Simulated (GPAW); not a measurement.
A run of GPAW 26.7.0 is set up as follows.

run.py

```python
from ase import Atoms
from ase.eos import EquationOfState
from ase.io import Trajectory
from ase.units import GPa
from gpaw import GPAW, PW

atoms = Atoms(['Nb', 'Nb', 'Nb', 'Si'],
              cell=[[4.22, 0.0, 0.0],
                    [0.0, 4.22, 0.0],
                    [0.0, 0.0, 4.22]],
              scaled_positions=[[0.5, 0.5, 0.0],
                                [0.5, 0.0, 0.5],
                                [0.0, 0.5, 0.5],
                                [0.0, 0.0, 0.0]],
              pbc=True)

traj = Trajectory('eos.traj', 'w')
volumes, energies = [], []
for x in [0.94, 0.96, 0.98, 1.0, 1.02, 1.04, 1.06]:
    a = atoms.copy()
    a.set_cell(atoms.cell * x**(1 / 3), scale_atoms=True)
    calc = GPAW(mode=PW(600),
                xc='LDA',
                kpts={'size': (6, 6, 6), 'gamma': True},
                occupations={'name': 'fermi-dirac', 'width': 0.05},
                nbands=40,
                convergence={'density': 1e-05, 'energy': 1e-05},
                maxiter=150,
                txt=f'eos-{x:.2f}.txt')
    a.calc = calc
    energies.append(a.get_potential_energy(force_consistent=True))
    volumes.append(a.get_volume())
    p = -a.get_stress()[:3].mean() / GPa
    calc.write(f'eos-{x:.2f}.gpw')
    traj.write(a)
    print(f'{x:.2f} {volumes[-1]:10.4f} A^3 {energies[-1]:14.6f} eV {p:9.3f} GPa', flush=True)

v0, e0, B = EquationOfState(volumes, energies, eos='birchmurnaghan').fit()
print(f'V0 = {v0:.4f} A^3, E0 = {e0:.6f} eV, B0 = {B / GPa:.2f} GPa')
```

Potentials or basis: the program's PAW data sets (release 1.2.1) made for this functional, pw.

Run with:

```bash
$ OMP_NUM_THREADS=1 python run.py
```

**Question.** Estimate the equilibrium volume.

**Answer.** 15.98 Å³/atom (rough: see the caveat).

**Question.** Estimate the bulk modulus.

**Answer.** 202 GPa (rough).

Energy against volume, from the lowest point:
```csv
volume (Å³/atom),energy (meV/atom)
17.661,0.00
18.036,41.57
18.412,88.86
18.788,141.20
19.164,198.02
19.539,258.78
19.915,323.00
```

Caveat: the minimum lies near or beyond the end of the volumes run.

The LDA equation of state behind this (4 atoms in its input) needed 2.5 min (wall time) on one thread of AMD EPYC 7R43 (Zen 3). The host was shared with other jobs.
